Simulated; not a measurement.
Space group Pm-3m (No. 221). a = 3.110 Å, b = 3.110 Å, c = 3.110 Å, α = 90.00°, β = 90.00°, γ = 90.00°
```tsv
atom	site	symmetry	x	y	z
Hf	1b	m-3m	0.5000	0.5000	0.5000
Co	1a	m-3m	0.0000	0.0000	0.0000
```

Equation of state of this HfCo structure (not necessarily the ground state), with shape and atoms relaxed at each volume where symmetry leaves them free. It has no gap at any of these volumes. Method: DFT PBEsol, scalar-relativistic, plane waves, PAW.

Settings: cutoff 420 eV, Γ-centred mesh 14×14×14 on the computed 2-atom cell, Gaussian smearing of 0.10 eV; no spin polarisation.

```csv
V (Å³/atom),E − E(largest V) (meV/atom),P (GPa)
13.236,77.55,29.40
13.687,7.79,20.34
14.138,-38.29,12.53
14.589,-63.90,5.80
15.040,-71.87,0.00
15.492,-64.65,-5.00
15.943,-44.34,-9.31
16.544,0.00,-14.13
```

Q: Fit a third-order Birch–Murnaghan equation to E(V).

A: V0 = 15.04 Å³/atom, B0 = 179 GPa, B0' = 3.9.

Spin-orbit coupling is left out, which matters for the bands of heavy elements. Spin polarisation was left out, and a magnetic state may lie lower.

Wall-clock times with 2 atoms in the input, where recorded: PBEsol single point (4 runs), 9 to 12 s each on one thread of Arm Neoverse N1; PBEsol cell relaxation, 15 s on 2 threads of Intel Xeon Platinum 8488C (Sapphire Rapids). Each time covers all that its run computed. The hosts were shared, so the times are rough. The program was a development build.
